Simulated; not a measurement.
Input and command of a calculation (plane waves; scalar-relativistic PAW potentials unless the input names others):

```yaml
crystal:
  lattice:
    - [2.5192054833, 0.0, 0.0]
    - [-1.2596027416, 2.1816959459, 0.0]
    - [0.0, 0.0, 6.5001923438]
  atoms:
    - { symbol: B, position: [0.0, 0.0, 0.0] }
    - { symbol: B, position: [0.3333333333, 0.6666666667, 0.5] }
    - { symbol: O, position: [0.3333333333, 0.6666666667, 0.0] }
    - { symbol: O, position: [0.6666666667, 0.3333333333, 0.5] }
basis:
  ecutwfc: 500
kpoints:
  mp_grid: { grid: [18, 18, 8] }
hamiltonian:
  xc: r2scan
  pseudopotentials: { kind: nc }
scf:
  occupations: { method: gaussian, width: 0.1 }
  max_iter: 80
output:
  forces: true
  eigenvalues: true
  stress: true
relax:
  adjacent_minimum: "off"
  f_tol: 0.01
  max_steps: 60
  cell: { stress_tol: 0.1 }
magnetization:
  spin_polarized: true
  spin_orbit: true
```

```bash
dft run input.yaml --threads 1 --pin off --max-ram 2560MiB --backend cpu --events-out ev --progress --plain --runs-dir out
```

Problem. What will the program do with this input?

Solution. The program refuses it, because of spin-orbit coupling on scalar files and without noncollinear: true (magnetization: not typed → {"spin_polarized": true, "spin_orbit": true}; hamiltonian.pseudopotentials: not typed → {"kind": "nc"}). Without those keys it is accepted.

Abridged log:
```
Error: 2 input errors — fix all and re-run
  1. inconsistent input (magnetization.spin_orbit, magnetization.noncollinear): true requires noncollinear: true — spin–orbit coupling acts on 2-spinor wavefunctions; set both flags
  2. inconsistent input (magnetization.spin_orbit, hamiltonian.pseudopotentials.kind): true requires a fully-relativistic hamiltonian.pseudopotentials.kind (nc_fr or paw_fr), or kind: all_electron without datasets and paw, which then solves Dirac's equation on LAPW. paw_fr resolves this project's PAW files (source: dft) by j as it reads them
```